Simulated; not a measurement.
## TaRu under changes of volume

One of the cells (15.794 Å³/atom); the others are scaled copies at fixed shape and fractional positions:

```
Ta Ru
1.0
     3.05300    0.00000    0.00000
     0.00000    3.05300    0.00000
     0.00000    0.00000    3.38900
Ta Ru
1 1
Direct
  0.50000 0.50000 0.50000
  0.00000 0.00000 0.00000
```

```yaml
Program: an electronic-structure code
Functional: revPBE
Dispersion: D3(BJ)+ATM
Potentials_or_basis: all-electron LAPW, scalar-relativistic
Cutoff: 296 eV (chosen from the basis error)
Basis_error_allowed: 0.0005 eV/atom
k_mesh: 9 × 9 × 8
Occupations: tetrahedron
Spin: no spin polarisation
Hubbard_terms: Ru d U = 6 eV, Ta d U = 6 eV
```

```tsv
volume (Å³/atom)	energy over the lowest point (meV/atom)	pressure (GPa)
14.846	46.04	17.0
15.162	19.42	10.7
15.478	4.53	5.1
15.794	0.00	0.2
16.110	4.25	-4.1
16.426	16.66	-7.8
16.742	?	?
```

Problem. What does the run at 16.742 Å³/atom give?

Solution. Energy over the lowest point 36.07 meV/atom; pressure -11.2 GPa.

Worked out: A Birch-Murnaghan fit of order 3 (a polynomial in V^(-2/3)) to the other rows has its minimum at 15.79 Å³/atom with B0 = V·E''(V) = 228 GPa and B' = 5.5 at fixed shape and positions, which overstates the stiffness. It gives 35.90 meV/atom at 16.742 Å³/atom, against the run's 36.07, and -dE/dV = -11.4 GPa, against -11.2.

Energies are extrapolated to zero smearing.

Caveats: U is the effective U less J, on atomic orbitals that reach past the spheres; U without spin polarisation on a metal has little footing; pairwise dispersion overbinds metals, which lowers pressure and volume; the U is typed as a test and isn't derived for this compound; with tetrahedron occupations forces and stress needn't match the slope of the energy.

The runs don't all hold the same shells in valence.

Run times: 7 timed runs behind this (inputs of 2 atoms) needed 38 to 42 s of wall time each (median 40 s), on one thread of Intel Xeon 6975P-C (Granite Rapids). Launch command: `dft run input.yaml --threads 1 --pin off --max-ram 2560MiB --backend cpu --events-out ev --progress --plain --runs-dir out`. The hosts were shared, and the program was a development build.
